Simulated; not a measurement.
# HfPbO3 (Pm-3m): settings compared

One crystal, HfPbO3, is run at these levels: PBEsol, PBEsol+U; tasks: projected density of states.

All numbers are computed with an electronic-structure code; they aren't measurements. Logs are shortened: lines on timing, memory, paths and dates and some standing lists are left out, and cuts for length are marked.

## Step 1: The crystal as given

The structure is cubic, space group Pm-3m (No. 221). The conventional cell has a = 4.155 Å, b = 4.155 Å, c = 4.155 Å, α = 90.00°, β = 90.00°, γ = 90.00°. Pb (site symmetry m-3m) has 12 O at 2.94 Å as nearest neighbours. Around Hf (site symmetry m-3m) lie 6 O at 2.08 Å. O (site symmetry 4/mmm) has 2 Hf at 2.08 Å as nearest neighbours.

The cell comes from a database or a generator and needn't be the stable form of this composition.

## Step 2: Projected density of states, PBEsol

Contents of input.yaml:

```yaml
crystal:
  lattice:
    - [4.155481, 0.0, 0.0]
    - [0.0, 4.155481, 0.0]
    - [0.0, 0.0, 4.155481]
  atoms:
    - { symbol: Pb, position: [0.0, 0.0, 0.0] }
    - { symbol: Hf, position: [0.5, 0.5, 0.5] }
    - { symbol: O, position: [0.5, 0.5, 0.0] }
    - { symbol: O, position: [0.5, 0.0, 0.5] }
    - { symbol: O, position: [0.0, 0.5, 0.5] }
hamiltonian:
  xc: pbesol
  pseudopotentials: { kind: paw }
kpoints:
  mp_grid: { grid: [7, 7, 7] }
scf:
  occupations: { method: fermi_dirac, width: 0.05 }
  n_extra_bands: 12
output:
  forces: true
  stress: true
  eigenvalues: true
  dos: { projected: true, de: 0.05, nscf_kmesh: { grid: [11, 11, 11] } }
```

Potentials or basis: built-in PAW.

Launch:

```bash
$ dft run input.yaml --threads 2 --pin off --max-ram 5632MiB --backend cpu --events-out ev --progress --plain --runs-dir out
```

Log:

```text
Warning: RAYON_NUM_THREADS=2 ignored (pool sized by the plan → 2); use --threads N
scf.n_extra_bands = 12 over 29 filled bands (N_el = 58.0): the run solves 41 bands
Engine: dft, aarch64-unknown-linux-gnu
Pseudopotentials: kind: paw
Pseudopotential: Pb, paw, valence charge 14, recommended cutoff 420 eV (normal), Pb.paw
Pseudopotential: Hf, paw, valence charge 26, recommended cutoff 420 eV (normal), Hf.paw
Pseudopotential: O, paw, valence charge 6, recommended cutoff 420 eV (normal), O.paw
Functional definition: PBEsol
  exchange = pbesol_x
  correlation = pbesol_c
Crystal: 5 atoms, lattice volume = 71.757 Å³
Basis set: ecut = 420 eV, 1365 PW (Γ), exchange–correlation on 60×60×60 points (8 copies of the dense FFT grid, shifted against one another)
Bands: 41, of which v1, the nominal top of the filled ones, is band 29 counted from 1 (28 counted from 0)
Symmetry: 48 space group operations
Space group: Pm-3m (ITA 221), of the structure as read, at distance tolerance 4.2e-5 Å
k-points: 20 of 343
Non-local potential: Pb, projectors of the file, l = 0: 2, l = 1: 2, l = 2: 2, l = 3: 2
Non-local potential: Hf, projectors of the file, l = 0: 3, l = 1: 2, l = 2: 2, l = 3: 3
Non-local potential: O, projectors of the file, l = 0: 2, l = 1: 2, l = 2: 1
PAW form: soft (Blöchl's): semilocal exchange-correlation on the pseudo side does not see the compensation charge
PAW frozen core: Pb, regenerated for the run's functional, and the local potential with it (the file was generated under x = pbe(κ = 0.804, μ = 0.2195149727645171), c = pbe(β = 0.06672455060314922))
PAW frozen core: Hf, regenerated for the run's functional, and the local potential with it (the file was generated under x = pbe(κ = 0.804, μ = 0.2195149727645171), c = pbe(β = 0.06672455060314922))
PAW frozen core: O, regenerated for the run's functional, and the local potential with it (the file was generated under x = pbe(κ = 0.804, μ = 0.2195149727645171), c = pbe(β = 0.06672455060314922))
PAW one-centre angular grid: Pb, 590 points (default); XC on 64 Gauss nodes
PAW one-centre angular grid: Hf, 590 points (default); XC on 64 Gauss nodes
PAW one-centre angular grid: O, 110 points (default); XC on 64 Gauss nodes
Initial density: superposition of atomic densities (neutral atoms: chi_scale 0, normalization atom), corrected by the library's trained network
Initial wavefunctions: pseudopotential atomic-orbital guess
Functional: x = pbesol(κ = 0.804, μ = 0.12345679012345678), c = pbesol(β = 0.046)
SCF iter   1: F=—  HF=-29040.487304 eV  |F-HF|=—  |Δ(HF+E_count)|=         —  Δρ=1.76e-2  dr2=1.96e-1  ethr=1.77e-3  ⟨swp⟩=6.0  Hψ=3227  notcnv=0  defer=11
preconditioner: auto → Resta (q_TF=auto, 2.633 Å⁻¹)  ε∞=3.8  [insulator: Δε(μ)=2.436 eV  Ē_g=19.564 eV  σ=0.050 eV  W_gap=1.00  n_scr=26 (ndim 8)  ℏωp=32.8 eV  f_vac=0.007  D(μ)=0.00/eV (n_scr^D=0)  ε∞_Penn≈3.8]
SCF iter   2: F=—  HF=-29040.450095 eV  |F-HF|=—  |Δ(HF+E_count)|=   3.72e-2  Δρ=7.33e-3  dr2=4.13e-2  ethr=3.38e-4  ⟨swp⟩=2.0  Hψ=1098  notcnv=0  defer=102
SCF iter   3: F=—  HF=-29040.440775 eV  |F-HF|=—  |Δ(HF+E_count)|=   9.32e-3  Δρ=1.18e-3  dr2=9.07e-4  ethr=7.12e-5  ⟨swp⟩=2.0  Hψ=1213  notcnv=0  defer=108
SCF iter   4: F=—  HF=-29040.440644 eV  |F-HF|=—  |Δ(HF+E_count)|=   1.32e-4  Δρ=3.04e-4  dr2=7.67e-5  ethr=1.56e-6  ⟨swp⟩=2.2  Hψ=1121  notcnv=0  defer=108
SCF iter   5: F=—  HF=-29040.440478 eV  |F-HF|=—  |Δ(HF+E_count)|=   1.65e-4  Δρ=1.48e-4  dr2=7.12e-6  ethr=1.32e-7  ⟨swp⟩=2.0  Hψ=1260  notcnv=0  defer=108
SCF iter   6: F=—  HF=-29040.440513 eV  |F-HF|=—  |Δ(HF+E_count)|=   3.48e-5  Δρ=4.25e-5  dr2=8.87e-7  ethr=1.23e-8  ⟨swp⟩=2.0  Hψ=1260  notcnv=0  defer=108
SCF iter   7: F=-29040.440513 eV  HF=-29040.440513 eV  |F-HF|=4.40e-10  |Δ(HF+E_count)|=   3.89e-7  Δρ=3.43e-6  dr2=6.55e-9  ethr=1.72e-10  ⟨swp⟩=8.9  Hψ=4415  notcnv=0
SCF 1 converged in 7 iterations: F = -29040.440513 eV  dr2 = 6.55e-9
NSCF: frozen V_eff on 56 k-points
SCF converged after 7 iterations
Free energy (F): -29040.440513 eV
Harris-Foulkes:  -29040.440513 eV  (|F-HF|=4.40e-10)
Internal energy: -29040.440513 eV  (E = F + TS)
E sigma→0 (E₀):  -29040.440513 eV
Fermi energy:    12.356167 eV
--- Per-component energies (eV) ---
  E_band       = -86.175398
  E_kinetic    = 1227.748184
  E_local      = -8254.865073  (includes V_loc(G=0)·N_el)
  E_nonlocal   = -739.741464
  E_hartree    = 3687.320755
  E_xc         = -734.984829
  E_vxc        = -678.484693  (∫ρ·V_xc dr)
  E_paw        = -17515.965026  (= ΣΔE_a)
  E_vpaw       = 984.524119  (= ΣTr[D̂ρ^β])
  E_aug_tail   = 0.007507  (compensation charges beyond the density's cutoff)
  E_ewald      = -6711.379639
  E_core_change = 1.419072  (= ΣΔE_core)
  E_smearing   = -0.000000  (= −TS)
  E_closure    = -0.000000  (closes the sum)
  Σ components = -29040.440513   (vs F -29040.440513, Δ=0.00e0)
--- Forces (eV/Å), atoms counted from 1 ---
  atom   1  Pb    -0.00000000     0.00000000    -0.00000000
  atom   2  Hf     0.00000000    -0.00000000     0.00000000
  atom   3  O      0.00000000     0.00000000    -0.00000000
  atom   4  O      0.00000000    -0.00000000     0.00000000
  atom   5  O      0.00000000    -0.00000000    -0.00000000
  max |Σ_I F_I| component: 6.68e-29 eV/Å
--- Stress (GPa, compression-positive) ---
       -4.419962      -0.000000       0.000000
        0.000000      -4.419962      -0.000000
        0.000000       0.000000      -4.419962
  P = ⅓ Tr σ = -4.4200 GPa (-44.200 kbar)
--- Band table (eV; the first three rows and the last of 20) ---
  k-point 0: bands = ["-48.7348", "-17.5506", "-17.5506", "-17.5506", "-5.9215", "-5.2443", "-5.2443", "-4.5760", "-4.5760", "-4.5760", "-4.4163", "-4.4163", "1.3900", "1.3900", "1.3900", "1.4281", "1.4281", "1.4281", "1.4299", "4.8530", "8.3595", "8.3595", "8.3595", "10.1077", "10.1077", "10.1077", "10.6717", "10.6717", "10.6717", "15.2107", "15.2107", "15.2107", "17.4863", "17.4863", "17.4863", "19.3814", "19.3814", "20.6782", "20.6782", "21.1516", "27.6024"]
  k-point 1: bands = ["-48.7347", "-17.5769", "-17.5498", "-17.5498", "-5.8340", "-5.2150", "-5.1675", "-4.5799", "-4.5799", "-4.5756", "-4.4474", "-4.3992", "1.3911", "1.3911", "1.4014", "1.4279", "1.4298", "1.4298", "1.4299", "4.6760", "8.3977", "8.3977", "8.4502", "9.9580", "9.9580", "10.0593", "10.2176", "10.6262", "10.6262", "15.2210", "15.5912", "15.5912", "16.4389", "17.4162", "17.4162", "19.4716", "20.1197", "20.8515", "21.0353", "22.2008", "26.7894"]
  k-point 2: bands = ["-48.7345", "-17.6351", "-17.5480", "-17.5480", "-5.6719", "-5.1385", "-4.9673", "-4.5886", "-4.5886", "-4.5748", "-4.5279", "-4.3351", "1.3932", "1.3932", "1.4275", "1.4299", "1.4331", "1.4341", "1.4341", "4.3460", "7.9004", "8.4815", "8.4815", "9.6196", "9.6196", "9.9556", "10.1987", "10.6122", "10.6122", "14.8429", "15.2447", "16.1730", "16.1730", "17.5338", "17.5338", "19.6151", "21.0577", "21.3680", "21.8341", "24.5971", "25.6626"]
  k-point 19: bands = ["-48.7333", "-17.6710", "-17.6709", "-17.6709", "-4.9473", "-4.9244", "-4.9244", "-4.5503", "-4.5503", "-4.0416", "-4.0181", "-4.0181", "1.4239", "1.4447", "1.4447", "1.4449", "1.5093", "1.5126", "1.5126", "4.7632", "6.6326", "6.6326", "6.7631", "7.1506", "7.3462", "7.3462", "10.9588", "10.9588", "10.9851", "16.2002", "16.6447", "16.6447", "18.7365", "18.7802", "18.7802", "21.8034", "21.8034", "22.1670", "24.4174", "24.4174", "24.8163"]
```

It took 5.6 s on 2 threads of Arm Neoverse V2, shared host; peak memory 0.39 GiB.

Results:

```
Free energy            : -29040.4405 eV
Pressure               : -4.4 GPa
Band gap on the k mesh : 2.62 eV, indirect (least direct gap 2.74 eV)
```

Levels at points of the mesh, in eV from the valence-band top:
```tsv
k point	band 26	band 27	band 28	band 29	band 30	band 31	band 32	band 33
(0.00, 0.00, 0.00)	-0.88	-0.31	-0.31	-0.31	4.23	4.23	4.23	6.50
```

States per cell in windows of 0.5 eV (zero at the valence-band top; states under -8 eV left out):
```tsv
from (eV)	total	O 2p	Hf 5d	Pb 6p	Pb 6s	O 2s	Hf 6s
-8.0	0.00	0.00	0.00	0.00	0.00	0.00	0.00
-7.5	0.45	0.07	0.06	0.00	0.30	0.01	0.00
-7.0	1.42	0.20	0.11	0.02	1.03	0.04	0.01
-6.5	0.13	0.01	0.00	0.00	0.11	0.01	0.00
-6.0	0.00	0.00	0.00	0.00	0.00	0.00	0.00
-5.5	0.00	0.00	0.00	0.00	0.00	0.00	0.00
-5.0	0.00	0.00	0.00	0.00	0.00	0.00	0.00
-4.5	0.51	0.35	0.08	0.04	0.00	0.00	0.04
-4.0	1.86	1.27	0.35	0.11	0.01	0.01	0.09
-3.5	1.63	1.12	0.29	0.14	0.02	0.02	0.03
-3.0	2.38	1.72	0.28	0.24	0.04	0.02	0.02
-2.5	1.73	1.28	0.20	0.12	0.05	0.02	0.01
-2.0	2.31	1.82	0.24	0.06	0.10	0.02	0.01
-1.5	1.54	1.28	0.10	0.05	0.07	0.01	0.00
-1.0	3.69	3.30	0.09	0.08	0.11	0.02	0.00
-0.5	2.23	2.10	0.01	0.02	0.06	0.00	0.00
0.0	0.11	0.11	0.00	0.00	0.00	0.00	0.00
0.5	0.00	0.00	0.00	0.00	0.00	0.00	0.00
1.0	0.00	0.00	0.00	0.00	0.00	0.00	0.00
1.5	0.00	0.00	0.00	0.00	0.00	0.00	0.00
2.0	0.00	0.00	0.00	0.00	0.00	0.00	0.00
2.5	0.08	0.01	0.00	0.06	0.00	0.01	0.00
3.0	0.49	0.05	0.03	0.35	0.01	0.04	0.00
3.5	0.78	0.10	0.05	0.56	0.01	0.05	0.00
4.0	0.81	0.10	0.23	0.43	0.00	0.02	0.00
4.5	1.92	0.31	0.52	1.03	0.00	0.03	0.00
5.0	2.22	0.43	0.60	1.12	0.00	0.02	0.00
5.5	1.06	0.19	0.38	0.46	0.00	0.01	0.00
6.0	1.39	0.18	0.73	0.43	0.00	0.00	0.00
6.5	1.58	0.26	1.06	0.20	0.01	0.00	0.00
7.0	1.11	0.22	0.73	0.08	0.01	0.00	0.00
7.5	0.55	0.13	0.36	0.01	0.01	0.00	0.00
```

Caveat: odd divisions of the mesh miss points on the zone boundary, where band edges often lie, so the gap on the mesh can be too wide; the pressure holds a Pulay correction of +0.6 GPa for the finite cutoff; spin-orbit coupling is left out, which as a rule narrows the gap of such compounds by several tenths of an eV; the PAW data sets come from PBE, with cores solved anew for the run's functional, which leaves a small shift of forces and pressure. Expect the measured gap to be larger: semilocal functionals such as PBEsol lack the derivative discontinuity.

## Step 3: Projected density of states, PBEsol+U

input.yaml, as its differences from that of step 2:

```diff
@@ -14,2 +14,3 @@
   pseudopotentials: { kind: paw }
+  hubbard: { sites: [{ species: Hf, l: d, u_eff: 1.0 }] }
 kpoints:
```

Potentials or basis: built-in PAW.

Launch:

```bash
$ dft run input.yaml --threads 2 --pin off --max-ram 5632MiB --backend cpu --events-out ev --progress --plain --runs-dir out
```

Run time: 7.3 s. Hardware: 2 threads of Arm Neoverse V2, shared host; peak memory 0.45 GiB.

Results (log left out):

- Free energy: -29039.5649 eV
- Pressure: -3.9 GPa
- Band gap on the k mesh: 2.60 eV, indirect (least direct gap 2.73 eV)

Levels at points of the mesh, in eV from the valence-band top:
```
           k point  band 27  band 28  band 29  band 30  band 31  band 32
(0.00, 0.00, 0.00)    -0.34    -0.34    -0.34     4.42     4.42     4.42
```

States per cell in windows of 0.5 eV (zero at the valence-band top; states under -8 eV left out):
```tsv
from (eV)	total	O 2p	Hf 5d	Pb 6p	Pb 6s	O 2s	Hf 6s
-8.0	0.00	0.00	0.00	0.00	0.00	0.00	0.00
-7.5	0.28	0.05	0.04	0.00	0.18	0.00	0.00
-7.0	1.57	0.23	0.12	0.02	1.14	0.05	0.01
-6.5	0.15	0.01	0.01	0.00	0.12	0.01	0.00
-6.0	0.00	0.00	0.00	0.00	0.00	0.00	0.00
-5.5	0.00	0.00	0.00	0.00	0.00	0.00	0.00
-5.0	0.00	0.00	0.00	0.00	0.00	0.00	0.00
-4.5	0.44	0.30	0.06	0.03	0.00	0.00	0.04
-4.0	1.79	1.22	0.32	0.10	0.01	0.01	0.10
-3.5	1.64	1.12	0.29	0.14	0.02	0.02	0.03
-3.0	2.35	1.70	0.28	0.25	0.03	0.02	0.02
-2.5	1.81	1.35	0.20	0.14	0.05	0.02	0.01
-2.0	2.27	1.79	0.23	0.06	0.10	0.02	0.00
-1.5	1.58	1.30	0.11	0.05	0.07	0.01	0.00
-1.0	3.62	3.24	0.09	0.08	0.11	0.02	0.00
-0.5	2.32	2.17	0.01	0.02	0.06	0.00	0.00
0.0	0.19	0.19	0.00	0.00	0.00	0.00	0.00
0.5	0.00	0.00	0.00	0.00	0.00	0.00	0.00
1.0	0.00	0.00	0.00	0.00	0.00	0.00	0.00
1.5	0.00	0.00	0.00	0.00	0.00	0.00	0.00
2.0	0.00	0.00	0.00	0.00	0.00	0.00	0.00
2.5	0.08	0.01	0.00	0.06	0.00	0.01	0.00
3.0	0.45	0.05	0.02	0.33	0.01	0.04	0.00
3.5	0.79	0.10	0.04	0.57	0.01	0.05	0.00
4.0	0.60	0.09	0.06	0.41	0.00	0.02	0.00
4.5	1.93	0.30	0.52	1.05	0.00	0.03	0.00
5.0	2.20	0.41	0.60	1.13	0.00	0.02	0.00
5.5	1.11	0.20	0.38	0.50	0.00	0.01	0.00
6.0	1.21	0.15	0.64	0.37	0.00	0.00	0.00
6.5	1.52	0.24	1.04	0.17	0.01	0.00	0.00
7.0	1.34	0.24	0.90	0.12	0.01	0.00	0.00
7.5	0.68	0.16	0.46	0.01	0.01	0.00	0.00
```

Eigenvalues of the final occupation matrices:
```tsv
site	spin	trace	eigenvalues
site 1	1	1.14	0.19 0.19 0.19 0.28 0.28
```

Caveat: odd divisions of the mesh miss points on the zone boundary, where band edges often lie, so the gap on the mesh can be too wide; the pressure holds a Pulay correction of +0.6 GPa for the finite cutoff; spin-orbit coupling is left out, which as a rule narrows the gap of such compounds by several tenths of an eV; the PAW data sets come from PBE, with cores solved anew for the run's functional, which leaves a small shift of forces and pressure.

## Step 4: Projected density of states, PBEsol+U

input.yaml, as its differences from that of step 3:

```diff
@@ -14,3 +14,3 @@
   pseudopotentials: { kind: paw }
-  hubbard: { sites: [{ species: Hf, l: d, u_eff: 1.0 }] }
+  hubbard: { sites: [{ species: Hf, l: d, u_eff: 2.0 }] }
 kpoints:
```

Potentials or basis: built-in PAW.

Launch:

```bash
$ dft run input.yaml --threads 2 --pin off --max-ram 5632MiB --backend cpu --events-out ev --progress --plain --runs-dir out
```

Log:

```text
Warning: RAYON_NUM_THREADS=2 ignored (pool sized by the plan → 2); use --threads N
Pb: projections on atomic orbitals take those of the free atom [Xe 4f14] 5d10 6s2 6p2, of charge +0.00 (hamiltonian.pseudopotentials.projection_atoms); the dataset's partial waves leave at most 2.1e-5 of an orbital's norm unspanned inside its sphere
Hf: projections on atomic orbitals take those of the free atom [Kr 4d10] 4f14 5s2 5p6 5d2 6s2, of charge +0.00 (hamiltonian.pseudopotentials.projection_atoms); the dataset's partial waves leave at most 4.9e-5 of an orbital's norm unspanned inside its sphere
O: projections on atomic orbitals take those of the free atom [He] 2s2 2p4, of charge +0.00 (hamiltonian.pseudopotentials.projection_atoms); the dataset's partial waves leave at most 1.9e-8 of an orbital's norm unspanned inside its sphere
[... 80 lines left out ...]
  k-point 1: bands = ["-49.0106", "-17.8263", "-17.8010", "-17.8010", "-5.7712", "-5.0734", "-5.0384", "-4.5169", "-4.5169", "-4.5126", "-4.3655", "-4.3156", "1.1198", "1.1198", "1.1310", "1.1533", "1.1537", "1.1555", "1.1555", "4.7293", "8.4572", "8.4572", "8.4914", "10.0529", "10.0529", "10.1383", "10.2790", "10.6748", "10.6748", "15.7071", "16.0288", "16.0288", "16.5048", "17.4913", "17.4913", "19.6646", "20.2988", "20.8502", "21.0301", "22.1856", "26.7999"]
  k-point 2: bands = ["-49.0099", "-17.8813", "-17.7993", "-17.7993", "-5.5926", "-4.9933", "-4.8758", "-4.5260", "-4.5260", "-4.5121", "-4.4509", "-4.2545", "1.1218", "1.1218", "1.1532", "1.1533", "1.1594", "1.1594", "1.1648", "4.3964", "7.9484", "8.5837", "8.5837", "9.7181", "9.7181", "10.0332", "10.2754", "10.6636", "10.6636", "14.9068", "15.7300", "16.4361", "16.4361", "17.7241", "17.7241", "19.7792", "21.1260", "21.3987", "21.9302", "24.5832", "25.6904"]
  k-point 19: bands = ["-49.0092", "-17.9159", "-17.9155", "-17.9155", "-4.8879", "-4.8621", "-4.8621", "-4.4868", "-4.4868", "-3.9794", "-3.9521", "-3.9521", "1.1479", "1.1693", "1.1693", "1.1696", "1.2384", "1.2420", "1.2420", "4.8540", "6.7646", "6.8271", "6.8271", "7.3067", "7.4681", "7.4681", "11.0480", "11.0480", "11.0748", "16.2598", "16.7030", "16.7030", "19.0594", "19.1047", "19.1047", "21.8179", "21.8179", "22.1694", "24.5751", "24.5751", "24.8276"]
Occupation matrices written to <dir>
```

occupation_matrices:

```text
# The occupation matrices of the corrected shells as a run of the program 0.0.0 ended. An entry of
# hamiltonian.hubbard.sites starts from them by `starting_ns: <path of this file>`, where that key's refused
# combinations let it.
# Free energy -29038.704014 eV.
# projection_atom_Pb: [Xe 4f14] 5d10 6s2 6p2
# projection_atom_Hf: [Kr 4d10] 4f14 5s2 5p6 5d2 6s2
# projection_atom_O: [He] 2s2 2p4
format: dft-occupation-matrices/1
state: converged
spin: unpolarized
projectors: all-electron-ortho-atomic
projection_frame: null
lattice: # Å
  - [4.155481, 0.0, 0.0]
  - [0.0, 4.155481, 0.0]
  - [0.0, 0.0, 4.155481]
atoms: # fractions of the lattice vectors
  - {symbol: Pb, position: [0.0, 0.0, 0.0]}
  - {symbol: Hf, position: [0.5, 0.5, 0.5]}
  - {symbol: O, position: [0.5, 0.5, 0.0]}
  - {symbol: O, position: [0.5, 0.0, 0.5]}
  - {symbol: O, position: [0.0, 0.5, 0.5]}
sites: # a site counts the atoms from 0
  - {site: 1, l: d, shell: 5, starting_ns: [{spin: up, occupation_matrix: site1_d}]} # 2.225 electrons, filled orbitals 0
occupation_matrices: # on the real harmonics m = 0, +1, -1, ... of the Cartesian axes; of spinors up first
  site1_d:
    matrix:
      - [0.2812734166939643, 0.0, 0.0, -1.0191500421363742e-17, -1.0842021724855044e-19]
      - [0.0, 0.18328087537591906, 0.0, 0.0, 0.0]
      - [0.0, 0.0, 0.18328087537591892, 0.0, 0.0]
      - [-9.540979117872439e-18, 0.0, 0.0, 0.28127341669396405, 5.421010862427522e-20]
      - [0.0, 0.0, 0.0, 8.131516293641283e-20, 0.18328087537591908]
```

Run time: 7.3 s. Hardware: 2 threads of Arm Neoverse V2, shared host; peak memory 0.45 GiB.

What came out:

```yaml
Free_energy: -29038.7040 eV
Pressure: -3.3 GPa
Band_gap_on_the_k_mesh: 2.59 eV, indirect (least direct gap 2.72 eV)
```

States per cell in windows of 1 eV (zero at the valence-band top; states under -8 eV left out):
| from (eV) | total | O 2p | Hf 5d | Pb 6p | Pb 6s | O 2s | Hf 6s |
| --- | --- | --- | --- | --- | --- | --- | --- |
| -8.0 | 0.27 | 0.05 | 0.04 | 0.00 | 0.18 | 0.00 | 0.00 |
| -7.0 | 1.73 | 0.24 | 0.12 | 0.02 | 1.27 | 0.05 | 0.01 |
| -6.0 | 0.00 | 0.00 | 0.00 | 0.00 | 0.00 | 0.00 | 0.00 |
| -5.0 | 0.52 | 0.37 | 0.06 | 0.03 | 0.00 | 0.00 | 0.06 |
| -4.0 | 3.39 | 2.33 | 0.60 | 0.25 | 0.02 | 0.03 | 0.12 |
| -3.0 | 4.15 | 3.05 | 0.46 | 0.39 | 0.08 | 0.05 | 0.03 |
| -2.0 | 3.89 | 3.14 | 0.34 | 0.11 | 0.17 | 0.03 | 0.01 |
| -1.0 | 5.90 | 5.39 | 0.11 | 0.10 | 0.17 | 0.02 | 0.00 |
| 0.0 | 0.15 | 0.15 | 0.00 | 0.00 | 0.00 | 0.00 | 0.00 |
| 1.0 | 0.00 | 0.00 | 0.00 | 0.00 | 0.00 | 0.00 | 0.00 |
| 2.0 | 0.09 | 0.01 | 0.00 | 0.06 | 0.00 | 0.01 | 0.00 |
| 3.0 | 1.26 | 0.15 | 0.06 | 0.91 | 0.02 | 0.10 | 0.01 |
| 4.0 | 2.43 | 0.38 | 0.43 | 1.51 | 0.01 | 0.06 | 0.00 |
| 5.0 | 3.25 | 0.58 | 0.97 | 1.61 | 0.00 | 0.02 | 0.00 |
| 6.0 | 2.52 | 0.34 | 1.61 | 0.47 | 0.01 | 0.01 | 0.00 |
| 7.0 | 2.28 | 0.43 | 1.56 | 0.14 | 0.02 | 0.00 | 0.00 |

Eigenvalues of the final occupation matrices:
```csv
site,spin,trace,eigenvalues
site 1,1,1.11,0.18 0.18 0.18 0.28 0.28
```

Caveat: odd divisions of the mesh miss points on the zone boundary, where band edges often lie, so the gap on the mesh can be too wide; the pressure holds a Pulay correction of +0.6 GPa for the finite cutoff; spin-orbit coupling is left out, which as a rule narrows the gap of such compounds by several tenths of an eV; the PAW data sets come from PBE, with cores solved anew for the run's functional, which leaves a small shift of forces and pressure.

(Part 1 of 2 ends here.)
